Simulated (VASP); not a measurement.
Input of a VASP 6.6.1 run:

The input INCAR:

```
SYSTEM = WS2
ALGO = Normal
EDIFF = 1E-6
EDIFFG = -0.01
ENCUT = 600
IBRION = 2
ISIF = 3
ISMEAR = 0
LASPH = .TRUE.
LATTICE_CONSTRAINTS = .TRUE. .TRUE. .FALSE.
LCHARG = .FALSE.
LREAL = .FALSE.
LWAVE = .FALSE.
NELM = 80
NSW = 90
PREC = Accurate
SIGMA = 0.03
```

KPOINTS

```
k-points
0
G
  12 12 1
  0 0 0
```

File POSCAR:

```
WS2
1.0
    3.1800000000      0.0000000000      0.0000000000
   -1.5900000000      2.7539607800      0.0000000000
    0.0000000000      0.0000000000     21.1250000000
S W
2 1
Direct
    0.3333333300      0.6666666700      0.4260355000
    0.3333333300      0.6666666700      0.5739645000
    0.6666666700      0.3333333300      0.5000000000
```

Potentials or basis: VASP PAW LDA potentials, release 64 (S, W_sv).

Command:

```bash
$ cat potpaw_LDA.64/S/POTCAR potpaw_LDA.64/W_sv/POTCAR > POTCAR
$ mpirun -np 1 vasp_std > vasp.out
```

Problem. Estimate the relaxed volume.

Solution. 59.67 Å³/atom.

Problem. Predict the space group after relaxing (to 0.05 Å).

Solution. P-6m2 (No. 187).

Problem. Estimate the band gap on the k mesh.

Solution. 1.99 eV, direct.

Problem. Estimate the relaxed cell.

Solution. a = 3.128 Å, b = 3.128 Å, c = 21.125 Å, α = 90.00°, β = 90.00°, γ = 120.00°.

Forces on the atoms (eV/Å):
```
S    0.000  0.000 -0.004
S    0.000  0.000  0.004
W    0.000  0.000  0.000
```

Caveat: spin-orbit coupling is left out, which moves the levels of the heavy elements. Zero-point motion and thermal expansion aren't in these numbers.

The LDA cell relaxation behind this (3 atoms in its input) needed 7.7 min of wall time on one MPI rank of Intel Xeon Platinum 8488C (Sapphire Rapids). The host was shared with other jobs.
